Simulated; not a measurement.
# NbPd2 (Immm): settings compared

The runs below take NbPd2 through single point, equation of state, band structure, with r2SCAN, PBEsol.

Program: an electronic-structure code. These are calculated values, not measurements. Logs are shortened: lines on timing, memory, paths and dates and some standing lists are left out, and cuts for length are marked.

### 1 The structure

The structure is orthorhombic, space group Immm (No. 71). The conventional cell has a = 2.835 Å, b = 3.945 Å, c = 8.441 Å, α = 90.00°, β = 90.00°, γ = 90.00°. Pd (site symmetry mm2) has 5 Nb at 2.81 Å and 7 Pd at 2.81 to 2.84 Å as nearest neighbours. Nb (site symmetry mmm) has 10 Pd at 2.81 Å and 2 Nb at 2.84 Å as nearest neighbours.

The cell comes from a database or a generator and needn't be the stable form of this composition.

### 2 Single point, r2SCAN, 14.79 Å³/atom (volume scaled by 0.94)

The input, input.yaml:

```yaml
crystal:
  lattice:
    - [-1.3886751729, 1.9320280382, 4.134309621]
    - [1.3886751729, -1.9320280382, 4.134309621]
    - [1.3886751729, 1.9320280382, -4.134309621]
  atoms:
    - { symbol: Pd, position: [0.33342373, 0.33342373, 0.0] }
    - { symbol: Pd, position: [0.66657627, 0.66657627, 0.0] }
    - { symbol: Nb, position: [0.0, 0.0, 0.0] }
hamiltonian:
  xc: r2scan
  pseudopotentials: { kind: paw }
kpoints:
  mp_grid: { grid: [11, 11, 11] }
scf:
  occupations: { method: fermi_dirac, width: 0.05 }
output:
  forces: true
  stress: true
  eigenvalues: true
  write_density: true
  write_potential: true
  elf: true
  volumetric_format: npy
```

Potentials or basis: built-in PAW.

The run is started by

```
$ dft run input.yaml --threads 2 --pin off --max-ram 5632MiB --backend cpu --events-out ev --progress --plain --runs-dir out
```

The program printed:

```text
Warning: RAYON_NUM_THREADS=2 ignored (pool sized by the plan → 2); use --threads N
Engine: dft, x86_64-unknown-linux-gnu
Pseudopotentials: kind: paw
Pseudopotential: Pd, paw, valence charge 18, recommended cutoff 500 eV (meta_gga), Pd.paw
Pseudopotential: Nb, paw, valence charge 13, recommended cutoff 500 eV (meta_gga), Nb.paw
Functional definition: r2SCAN
  parameter k0 = 0.174
  parameter k1 = 0.065
  parameter a1 = 4.9479
  exchange = r2scan_x(k0 = k0, k1 = k1, a1 = a1)
  correlation = r2scan_c
Crystal: 3 atoms, lattice volume = 44.369 Å³
Basis set: ecut = 500 eV, 1105 PW (Γ), exchange–correlation on 144×144×144 points (64 copies of the dense FFT grid, shifted against one another)
Bands: 30, of which v1, the nominal top of the filled ones, is band 25 counted from 1 (24 counted from 0)
Symmetry: 8 space group operations
Space group: Immm (ITA 71), of the structure as read, at distance tolerance 3.5e-5 Å
k-points: 216 of 1331
Non-local potential: Pd, projectors of the file, l = 0: 2, l = 1: 2, l = 2: 2, l = 3: 1
Non-local potential: Nb, projectors of the file, l = 0: 3, l = 1: 2, l = 2: 2, l = 3: 1
PAW form: soft (Blöchl's): semilocal exchange-correlation on the pseudo side does not see the compensation charge
PAW frozen core: Pd, regenerated for the run's functional (the file was generated under x = pbe(κ = 0.804, μ = 0.2195149727645171), c = pbe(β = 0.06672455060314922))
PAW frozen core: Nb, regenerated for the run's functional (the file was generated under x = pbe(κ = 0.804, μ = 0.2195149727645171), c = pbe(β = 0.06672455060314922))
PAW one-centre angular grid: Pd, 590 points (default); XC on 160 Gauss nodes
PAW one-centre angular grid: Nb, 590 points (default); XC on 160 Gauss nodes
Initial density: superposition of atomic densities (neutral atoms: chi_scale 0, normalization atom), corrected by the library's trained network
Initial wavefunctions: pseudopotential atomic-orbital guess
Functional: x = r2scan, c = r2scan; τ floored in thin density (d = 2e-4 eV/Å³)
SCF iter   1: F=—  HF=-18536.347004 eV  |F-HF|=—  |Δ(HF+E_count)|=         —  Δρ=1.89e-2  dr2=2.08e-1  dr2_τ=5.15e-2  ethr=1.77e-3  ⟨swp⟩=5.7  Hψ=25848  notcnv=0
preconditioner: auto → Kerker (q_TF=auto, 2.774 Å⁻¹)  [metal: Δε(μ)=0.027 eV  Ē_g=6.847 eV  σ=0.050 eV  W_gap=0.13  n_scr=10 (ndim 8)  ℏωp=27.9 eV  f_vac=0.000  D(μ)=1.79/eV (n_scr^D=10)]
SCF iter   2: F=—  HF=-18536.356968 eV  |F-HF|=—  |Δ(HF+E_count)|=   9.96e-3  Δρ=8.44e-3  dr2=1.14e-2  dr2_τ=7.48e-3  ethr=4.25e-4  ⟨swp⟩=2.0  Hψ=9213  notcnv=0  defer=98
SCF iter   3: F=—  HF=-18536.357689 eV  |F-HF|=—  |Δ(HF+E_count)|=   7.22e-4  Δρ=4.22e-3  dr2=4.26e-3  dr2_τ=2.07e-4  ethr=2.33e-5  ⟨swp⟩=2.4  Hψ=11015  notcnv=0  defer=98
SCF iter   4: F=—  HF=-18536.357738 eV  |F-HF|=—  |Δ(HF+E_count)|=   4.89e-5  Δρ=8.14e-4  dr2=2.93e-4  dr2_τ=1.46e-5  ethr=8.68e-6  ⟨swp⟩=2.7  Hψ=9630  notcnv=0  defer=98
SCF iter   5: F=—  HF=-18536.357796 eV  |F-HF|=—  |Δ(HF+E_count)|=   5.79e-5  Δρ=2.20e-4  dr2=2.83e-5  dr2_τ=5.31e-6  ethr=5.98e-7  ⟨swp⟩=2.0  Hψ=9297  notcnv=0  defer=98
SCF iter   6: F=—  HF=-18536.357814 eV  |F-HF|=—  |Δ(HF+E_count)|=   1.83e-5  Δρ=8.47e-5  dr2=3.96e-6  dr2_τ=1.67e-7  ethr=5.77e-8  ⟨swp⟩=2.2  Hψ=9059  notcnv=0  defer=98
SCF iter   7: F=—  HF=-18536.357816 eV  |F-HF|=—  |Δ(HF+E_count)|=   1.98e-6  Δρ=2.01e-5  dr2=1.70e-7  dr2_τ=5.65e-9  ethr=8.08e-9  ⟨swp⟩=2.0  Hψ=9111  notcnv=0  defer=98
SCF iter   8: F=-18536.357817 eV  HF=-18536.357817 eV  |F-HF|=5.19e-9  |Δ(HF+E_count)|=   1.75e-7  Δρ=5.51e-6  dr2=1.11e-8  dr2_τ=4.94e-10  ethr=2.04e-10  ⟨swp⟩=10.2  Hψ=40180  notcnv=0
SCF 1 converged in 8 iterations: F = -18536.357817 eV  dr2 = 1.11e-8
SCF converged after 8 iterations
Free energy (F): -18536.357817 eV
Harris-Foulkes:  -18536.357817 eV  (|F-HF|=5.19e-9)
Internal energy: -18536.342636 eV  (E = F + TS)
E sigma→0 (E₀):  -18536.350226 eV
Entropy (-TS):   -0.015181 eV (-5.060 meV/atom)
Fermi energy:    21.230373 eV
--- Per-component energies (eV) ---
  E_band       = -330.991483
  E_kinetic    = 1429.815360
  E_local      = -4230.129991  (includes V_loc(G=0)·N_el)
  E_nonlocal   = 550.255079
  E_hartree    = 1689.653436
  E_xc         = -493.925712
  E_vxc        = -707.980363  (∫ρ·V_xc dr)
  E_paw        = -10633.068624  (= ΣΔE_a)
  E_vpaw       = -802.142844  (= ΣTr[D̂ρ^β])
  E_aug_tail   = 0.000219  (compensation charges beyond the density's cutoff)
  E_vtau       = 49.879733  (kinetic-family band-sum trace: ∫τ·v_τ [+ j·A + Jᵃ·Aᵃ] dr)
  E_ewald      = -6847.845800
  E_core_change = -1.096604  (= ΣΔE_core)
  E_smearing   = -0.015181  (= −TS)
  E_closure    = 0.000000  (closes the sum)
  Σ components = -18536.357817   (vs F -18536.357817, Δ=0.00e0)
--- Forces (eV/Å), atoms counted from 1 ---
  atom   1  Pd     0.00000000     0.00000000    -0.03072511
  atom   2  Pd     0.00000000     0.00000000     0.03072511
  atom   3  Nb     0.00000000     0.00000000    -0.00000000
  max |Σ_I F_I| component: 1.26e-29 eV/Å
--- Stress (GPa, compression-positive) ---
       11.796560       0.000000       0.000000
        0.000000      13.047706       0.000000
        0.000000       0.000000      12.426062
  P = ⅓ Tr σ = 12.4234 GPa (124.234 kbar)
--- Band table (eV; the first three rows and the last of 216) ---
  k-point 0: bands = ["-66.1061", "-66.0565", "-35.7678", "-31.1158", "-31.0992", "-30.9252", "-30.9051", "-30.8409", "-30.7662", "-11.1808", "-11.1101", "-10.4234", "13.2980", "15.8033", "16.4503", "16.7387", "17.0220", "17.4136", "17.6917", "17.7104", "18.8102", "18.9228", "19.0370", "19.7196", "20.2888", "20.9904", "23.8600", "24.7217", "26.9178", "29.9781"]
  k-point 1: bands = ["-66.1031", "-66.0567", "-35.7559", "-31.1096", "-31.0997", "-30.9271", "-30.9099", "-30.8479", "-30.7851", "-11.1684", "-11.1035", "-10.5287", "13.6330", "15.9570", "16.5928", "16.7190", "16.8430", "17.4159", "17.5002", "17.7588", "18.7084", "18.7121", "19.1823", "19.4103", "21.0410", "21.0958", "23.4810", "24.5075", "27.5342", "29.9191"]
  k-point 2: bands = ["-66.0952", "-66.0572", "-35.7233", "-31.0990", "-31.0926", "-30.9376", "-30.9304", "-30.8589", "-30.8333", "-11.1359", "-11.0840", "-10.8039", "14.4823", "16.2949", "16.3913", "16.5953", "16.8197", "17.4114", "17.4961", "17.7066", "18.2626", "18.7193", "19.1930", "20.1082", "21.4677", "21.5261", "22.8473", "23.8673", "28.5971", "29.7314"]
  k-point 215: bands = ["-66.0940", "-66.0659", "-35.7625", "-31.1242", "-31.0118", "-30.9820", "-30.9134", "-30.8641", "-30.7728", "-11.1865", "-11.0941", "-10.5267", "14.9271", "15.3585", "15.6361", "16.0516", "16.5604", "17.1670", "17.7299", "18.3310", "18.5244", "19.1782", "19.3334", "20.0906", "20.4050", "23.3351", "23.5081", "23.9447", "24.2842", "26.5410"]
```

rho_z.tsv:

```text
# z_ang	rho[e/angstrom^3]
# format = dft-planar-average/11
# lattice	-1.388675173	1.932028038	4.134309621
# lattice	1.388675173	-1.932028038	4.134309621
# lattice	1.388675173	1.932028038	-4.134309621
# sites	3
# site	46	0.000000000	0.000000000	2.756953870
# site	46	0.000000000	0.000000000	5.511665372
# site	41	0.000000000	0.000000000	0.000000000
0.000000	2.215724e0
0.132502	2.196242e0
0.265004	2.137847e0
0.397507	2.041015e0
0.530009	1.907550e0
0.662511	1.741660e0
[... 28 lines left out ...]
4.505076	2.137847e0
4.637578	2.196242e0
```

v_z.tsv:

```text
# z_ang	v_es[eV]	v_tot[eV]
# format = dft-planar-average/11
# xc	r2scan
# density_cutoff_ev	2000
# datasets	Pd=:simpson_from_first_knot:soft:shift=0	Nb=:simpson_from_first_knot:soft:shift=0
# lattice	-1.388675173	1.932028038	4.134309621
# lattice	1.388675173	-1.932028038	4.134309621
# lattice	1.388675173	1.932028038	-4.134309621
# sites	3
# site	46	0.000000000	0.000000000	2.756953870
# site	46	0.000000000	0.000000000	5.511665372
# site	41	0.000000000	0.000000000	0.000000000
0.000000	-4.860703e-1	-1.752538e1
0.132502	-3.028638e-1	-1.731044e1
0.265004	2.366348e-1	-1.668155e1
0.397507	1.103625e0	-1.567241e1
0.530009	2.254907e0	-1.431521e1
0.662511	3.638890e0	-1.264454e1
[... 28 lines left out ...]
4.505076	2.366348e-1	-1.668155e1
4.637578	-3.028638e-1	-1.731044e1
```

Wall time 23 s (2 threads of Intel Xeon Platinum 8375C at 2.90GHz (Ice Lake), shared host); peak memory 0.79 GiB.

What came out:

| Quantity | Value |
| --- | --- |
| Free energy | -18536.3578 eV |
| Pressure | 12.4 GPa |
| Largest force | 0.031 eV/Å |
| Band gap on the k mesh | none (metal or under the smearing width) |

Caveat: the PAW data sets come from PBE, with cores solved anew for the run's functional, which leaves a small shift of forces and pressure.

### 3 Single point, r2SCAN, 15.10 Å³/atom (volume scaled by 0.96)

The input, input.yaml:

```yaml
crystal:
  lattice:
    - [-1.3984548978, 1.9456343177, 4.1634254368]
    - [1.3984548978, -1.9456343177, 4.1634254368]
    - [1.3984548978, 1.9456343177, -4.1634254368]
  atoms:
    - { symbol: Pd, position: [0.33342373, 0.33342373, 0.0] }
    - { symbol: Pd, position: [0.66657627, 0.66657627, 0.0] }
    - { symbol: Nb, position: [0.0, 0.0, 0.0] }
hamiltonian:
  xc: r2scan
  pseudopotentials: { kind: paw }
kpoints:
  mp_grid: { grid: [11, 11, 11] }
scf:
  occupations: { method: fermi_dirac, width: 0.05 }
output:
  forces: true
  stress: true
  eigenvalues: true
```

Potentials or basis: built-in PAW.

The run is started by

```
$ dft run input.yaml --threads 2 --pin off --max-ram 5632MiB --backend cpu --events-out ev --progress --plain --runs-dir out
```

It took 14 s on 2 threads of Intel Xeon Platinum 8375C at 2.90GHz (Ice Lake), shared host; peak memory 0.69 GiB.

Results (log left out):

- Free energy: -18536.4148 eV
- Pressure: 7.0 GPa
- Largest force: 0.011 eV/Å
- Band gap on the k mesh: none (metal or under the smearing width)

Caveat: the PAW data sets come from PBE, with cores solved anew for the run's functional, which leaves a small shift of forces and pressure.

(Part 1 of 2 ends here.)
